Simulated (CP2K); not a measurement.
**NbIr under changes of volume**

One of the cells (15.684 Å³/atom); the others are scaled copies at fixed shape and fractional positions:

```
Ir Nb
1.0
     2.85035    0.00000    0.00000
     0.00000    2.85035    0.00000
     0.00000    0.00000    3.86100
Ir Nb
1 1
Direct
  0.00000 0.00000 0.00000
  0.50000 0.50000 0.50000
```

- Program: CP2K 2026.2
- Functional: PBE
- Potentials or basis: POTENTIAL_UZH Ir GTH-PBE-q17, Nb GTH-PBE-q13; TZVP-MOLOPT-PBE-GTH basis
- Density cutoff: 6123 eV
- k mesh: 9 × 9 × 7
- Occupations: fermi-dirac, width 0.05 eV
- Spin: no spin polarisation

```tsv
volume (Å³/atom)	energy over the lowest point (meV/atom)	pressure (GPa)
14.743	107.41	27.6
15.057	60.90	20.1
15.371	28.40	13.3
15.684	8.54	7.2
15.998	0.00	1.7
16.312	?	?
16.625	12.45	-7.7
```

What does the run at 16.312 Å³/atom give?

Energy over the lowest point 1.65 meV/atom; pressure -3.2 GPa.

Worked out: A Birch-Murnaghan fit of order 3 (a polynomial in V^(-2/3)) to the other rows has its minimum at 16.10 Å³/atom with B0 = V·E''(V) = 258 GPa and B' = 4.4 at fixed shape and positions, which overstates the stiffness. It gives 1.64 meV/atom at 16.312 Å³/atom, against the run's 1.65, and -dE/dV = -3.3 GPa, against -3.2.

Energies are extrapolated to zero smearing.

Caveats: the basis of atomic orbitals isn't converged, which shifts pressures, moduli and gaps.

Run times: 7 timed runs behind this (PBE single point; inputs of 2 atoms) took 66 s to 1.8 min of wall time each (median 78 s), on 2 threads of Arm Neoverse V1. Launch command: `OMP_NUM_THREADS=2 cp2k.psmp -i nbir_eos.inp -o nbir_eos.out`. The hosts were shared with other jobs.
